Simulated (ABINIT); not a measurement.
# Si (P6/mmm) in ABINIT: single point with LDA

Aim: the single point of Si with LDA.

Everything below comes from runs of ABINIT 10.8.3 (patched build). Logs are shortened: lines on timing, memory, paths and dates and some standing lists are left out, and cuts for length are marked. The log counts tension as positive stress, the text compression.

## Step 1: The structure

Symmetry: P6/mmm, No. 191, hexagonal system. Conventional cell: a = 2.621 Å, b = 2.621 Å, c = 2.466 Å, α = 90.00°, β = 90.00°, γ = 120.00°. Around Si (site symmetry 6/mmm) lie 8 Si at 2.47 to 2.62 Å.

This isn't the form of Si at room conditions, which is diamond.

## Step 2: Single point, LDA

run.abi reads:

```
# Pseudopotentials
pp_dirpath "./"
pseudos "Si.hgh"

# Structure
acell 4.952108218 4.9521082181 4.6607343234
rprim
     1.0000000000     0.0000000000     0.0000000000
    -0.5000000000     0.8660254038     0.0000000000
     0.0000000000     0.0000000000     1.0000000000
ntypat 1
znucl 14
natom 1
typat 1
xcart
     0.0000000000     0.0000000000     0.0000000000 Angstrom

# Plane-wave basis
ecut 380.959407 eV

# k points
kptopt 1
ngkpt 9 9 8
nshiftk 1
shiftk 0.0 0.0 0.0

# Exchange and correlation
ixc 7

# Bands and occupations
nband 6
occopt 3
tsmear 0.05 eV

# SCF cycle
nstep 100
tolvrs 1.0e-10

# Output
iomode 3
prtwf 0
prtden 0
prteig 0
prtebands 0
enunit 2
```

Potentials or basis: HGH LDA.

On the command line:

```
> abinit run.abi > log 2>&1
```

run.abo:

```text
.Version 10.8.3 of ABINIT
 Symmetries : space group P6/m m m (#191); Bravais hP (primitive hexag.)
================================================================================
 Values of the parameters that define the memory need of the present run
     intxc =       0    ionmov =       0      iscf =       7    lmnmax =       3
     lnmax =       3     mgfft =      18  mpssoang =       2    mqgrid =    3001
     natom =       1  nloc_mem =       1    nspden =       1   nspinor =       1
    nsppol =       1      nsym =      24    n1xccc =       0    ntypat =       1
    occopt =       3   xclevel =       1
       mpw =         258          nfft =        5184          nkpt =          60
================================================================================
================================================================================

--------------------------------------------------------------------------------
------------- Echo of variables that govern the present computation ------------
--------------------------------------------------------------------------------
 -outvars: echo values of preprocessed input variables --------
            acell      4.9521082180E+00  4.9521082181E+00  4.6607343234E+00 Bohr
              amu      2.80855000E+01
             ecut      1.40000000E+01 Hartree
           enunit           2
                       outvar_i_n : Printing only first  50 k-points.
              ixc           7
                       outvar_i_n : Printing only first  50 k-points.
         kptrlatt        9    0    0      0    9    0      0    0    8
          kptrlen      3.72858746E+01
            natom           1
            nband           6
            ngfft          18      18      16
             nkpt          60
            nstep         100
             nsym          24
           ntypat           1
                       prtocc : prtvol=0, do not print more k-points.
           occopt           3
           prtden           0
        prtebands           0
           prteig           0
            prtwf           0
            rprim      1.0000000000E+00  0.0000000000E+00  0.0000000000E+00
                      -5.0000000000E-01  8.6602540380E-01  0.0000000000E+00
                       0.0000000000E+00  0.0000000000E+00  1.0000000000E+00
          spgroup         191
           tolvrs      1.00000000E-10
           tsmear      1.83746611E-03 Hartree
            typat      1
                       outvars : Printing only first  50 k-points.
            znucl       14.00000

================================================================================

 chkinp: Checking input parameters for consistency.

================================================================================
== DATASET  1 ==================================================================

--- !DatasetInfo
iteration_state: {dtset: 1, }
dimensions: {natom: 1, nkpt: 60, mband: 6, nsppol: 1, nspinor: 1, nspden: 1, mpw: 258, }
cutoff_energies: {ecut:  14.0, pawecutdg:  -1.0, }
electrons: {nelect:   4.00000000E+00, charge:   0.00000000E+00, occopt:   3.00000000E+00, tsmear:   1.83746611E-03, }
meta: {optdriver: 0, ionmov: 0, optcell: 0, iscf: 7, paral_kgb: 0, }
...

 Exchange-correlation functional for the present dataset will be:
  LDA: Perdew-Wang 92 LSD fit to Ceperley-Alder data - ixc=7
  J.P.Perdew and Y.Wang, PRB 45, 13244 (1992)

 Real(R)+Recip(G) space primitive vectors, cartesian coordinates (Bohr,Bohr^-1):
 R(1)=  4.9521082  0.0000000  0.0000000  G(1)=  0.2019342  0.1165868  0.0000000
 R(2)= -2.4760541  4.2886515  0.0000000  G(2)=  0.0000000  0.2331735  0.0000000
 R(3)=  0.0000000  0.0000000  4.6607343  G(3)=  0.0000000  0.0000000  0.2145585
 Unit cell volume ucvol=  9.8984053E+01 bohr^3
 Angles (23,13,12)=  9.00000000E+01  9.00000000E+01  1.20000000E+02 degrees

 getcut: wavevector=  0.0000  0.0000  0.0000  ngfft=  18  18  16
         ecut(hartree)=     14.000   => boxcut(ratio)=   2.03815

--- Pseudopotential description ------------------------------------------------
- pspini: atom type   1  psp file is ./Si.hgh
    3    1    1    0      2001   0.00000      pspcod,pspxc,lmax,lloc,mmax,r2well

 pspatm : COMMENT -
  the projectors are not normalized,
  so that the KB energies are not consistent with
  definition in PRB44, 8503 (1991).
  However, this does not influence the results obtained hereafter.

  -1.99061019E+01                                ecore*ucvol(ha*bohr**3)
--------------------------------------------------------------------------------

================================================================================

--- !BeginCycle
iteration_state: {dtset: 1, }
solver: {iscf: 7, nstep: 100, nline: 4, wfoptalg: 0, }
tolerances: {tolvrs: 1.00E-10, }
...

     iter   Etot(hartree)      deltaE(h)  residm     vres2
 ETOT  1  -3.9566183250863    -3.957E+00 3.825E-02 9.220E-01
 ETOT  2  -3.9574477499220    -8.294E-04 1.600E-03 1.082E-02
 ETOT  3  -3.9574491692936    -1.419E-06 4.097E-04 8.724E-05
 ETOT  4  -3.9574492013581    -3.206E-08 5.761E-04 2.925E-07
 ETOT  5  -3.9574492015107    -1.526E-10 6.766E-05 8.376E-10
 ETOT  6  -3.9574492015112    -4.907E-13 7.005E-05 1.075E-11

 At SCF step    6       vres2   =  1.07E-11 < tolvrs=  1.00E-10 =>converged.

 Cartesian components of stress tensor (hartree/bohr^3)
  sigma(1 1)=  1.23172017E-04  sigma(3 2)=  0.00000000E+00
  sigma(2 2)=  1.23172017E-04  sigma(3 1)=  0.00000000E+00
  sigma(3 3)=  6.36533125E-05  sigma(2 1)= -2.22506715E-14

--- !ResultsGS
iteration_state: {dtset: 1, }
comment   : Summary of ground state results
lattice_vectors:
- [  4.9521082,   0.0000000,   0.0000000, ]
- [ -2.4760541,   4.2886515,   0.0000000, ]
- [  0.0000000,   0.0000000,   4.6607343, ]
lattice_lengths: [   4.95211,    4.95211,    4.66073, ]
lattice_angles: [ 90.000,  90.000, 120.000, ] # degrees, (23, 13, 12)
lattice_volume:   9.8984053E+01
convergence: {deltae: -4.907E-13, res2:  1.075E-11, residm:  7.005E-05, diffor: null, }
etotal    :  -3.95744920E+00
entropy   :   0.00000000E+00
fermie    :   4.22142499E-01
cartesian_stress_tensor: # hartree/bohr^3
- [  1.23172017E-04,  -2.22506715E-14,   0.00000000E+00, ]
- [ -2.22506715E-14,   1.23172017E-04,   0.00000000E+00, ]
- [  0.00000000E+00,   0.00000000E+00,   6.36533125E-05, ]
pressure_GPa:  -3.0401E+00
xred      :
- [  0.0000E+00,   0.0000E+00,   0.0000E+00, Si]
cartesian_forces: # hartree/bohr
- [ -0.00000000E+00,  -0.00000000E+00,  -0.00000000E+00, ]
force_length_stats: {min:   0.00000000E+00, max:   0.00000000E+00, mean:   0.00000000E+00, }
...

 Integrated electronic density in atomic spheres:
 ------------------------------------------------
 Atom  Sphere_radius  Integrated_density
    1        2.00000          1.70209907
================================================================================

 ----iterations are completed or convergence reached----

 Mean square residual over all n,k,spin=   34.243E-08; max=  70.053E-06
 reduced coordinates (array xred) for    1 atoms
       0.000000000000      0.000000000000      0.000000000000
 rms dE/dt=  0.0000E+00; max dE/dt=  0.0000E+00; dE/dt below (all hartree)
    1       0.000000000000      0.000000000000      0.000000000000

 cartesian coordinates (angstrom) at end:
    1      0.00000000000000     0.00000000000000     0.00000000000000

 cartesian forces (hartree/bohr) at end:
    1     -0.00000000000000    -0.00000000000000    -0.00000000000000
 frms,max,avg= 0.0000000E+00 0.0000000E+00   0.000E+00  0.000E+00  0.000E+00 h/b

 cartesian forces (eV/Angstrom) at end:
    1     -0.00000000000000    -0.00000000000000    -0.00000000000000
 frms,max,avg= 0.0000000E+00 0.0000000E+00   0.000E+00  0.000E+00  0.000E+00 e/A
 length scales=  4.952108218000  4.952108218100  4.660734323400 bohr
              =  2.620542813113  2.620542813166  2.466354388343 angstroms
 Fermi (or HOMO) energy (hartree) =   0.42214   Average Vxc (hartree)=  -0.38620
 Eigenvalues (hartree) for nkpt=  60  k points:
 kpt#   1, nband=  6, wtk=  0.00154, kpt=  0.0000  0.0000  0.0000 (reduced coord)
  -0.09934    0.69904    0.70905    0.79192    0.79192    0.87323
      occupation numbers for kpt#   1
   2.00000    0.00000    0.00000    0.00000    0.00000    0.00000
 prteigrs : prtvol=0 or 1, do not print more k-points.

 Fermi (or HOMO) energy (eV) =  11.48708   Average Vxc (eV)= -10.50891
 Eigenvalues (   eV  ) for nkpt=  60  k points:
 kpt#   1, nband=  6, wtk=  0.00154, kpt=  0.0000  0.0000  0.0000 (reduced coord)
  -2.70307   19.02191   19.29436   21.54928   21.54928   23.76188
 prteigrs : prtvol=0 or 1, do not print more k-points.

--- !EnergyTerms
iteration_state     : {dtset: 1, }
comment             : Components of total free energy in Hartree
kinetic             :  1.62250940760699E+00
hartree             :  3.94972363034084E-02
xc                  : -1.22956465392693E+00
Ewald energy        : -4.94707496601513E+00
psp_core            : -2.01104129845134E-01
local_psp           : -2.31721853543186E-02
non_local_psp       :  7.81591372465002E-01
internal            : -3.95731791876612E+00
'-kT*entropy'       : -1.31282745116203E-04
total_energy        : -3.95744920151123E+00
total_energy_eV     : -1.07687678771171E+02
band_energy         :  8.55896752066771E-01
...

 Cartesian components of stress tensor (hartree/bohr^3)
  sigma(1 1)=  1.23172017E-04  sigma(3 2)=  0.00000000E+00
  sigma(2 2)=  1.23172017E-04  sigma(3 1)=  0.00000000E+00
  sigma(3 3)=  6.36533125E-05  sigma(2 1)= -2.22506715E-14

-Cartesian components of stress tensor (GPa)         [Pressure= -3.0401E+00 GPa]
- sigma(1 1)=  3.62384586E+00  sigma(3 2)=  0.00000000E+00
- sigma(2 2)=  3.62384586E+00  sigma(3 1)=  0.00000000E+00
- sigma(3 3)=  1.87274511E+00  sigma(2 1)= -6.54637358E-10

== END DATASET(S) ==============================================================
================================================================================

 -outvars: echo values of variables after computation  --------
            acell      4.9521082180E+00  4.9521082181E+00  4.6607343234E+00 Bohr
           etotal     -3.9574492015E+00
            fcart     -0.0000000000E+00 -0.0000000000E+00 -0.0000000000E+00
            rprim      1.0000000000E+00  0.0000000000E+00  0.0000000000E+00
                      -5.0000000000E-01  8.6602540380E-01  0.0000000000E+00
                       0.0000000000E+00  0.0000000000E+00  1.0000000000E+00
           strten      1.2317201722E-04  1.2317201736E-04  6.3653312454E-05
                       0.0000000000E+00  0.0000000000E+00 -2.2250671543E-14
 Calculation completed.
```

Run time: 1.4 s. Hardware: 1 thread of Arm Neoverse V1, shared host; peak memory 0.06 GiB.

Results:

```
Free energy                                           : -107.6877 eV
Pressure                                              : -3.0 GPa
Band gap on the k mesh                                : none (metal or under the smearing width)
Valence electrons inside the program's atomic spheres : Si 1.70 (radii [1.0584] Å)
```

Caveat: HGH potentials are hard and often keep d shells in the core, so these values are rough.
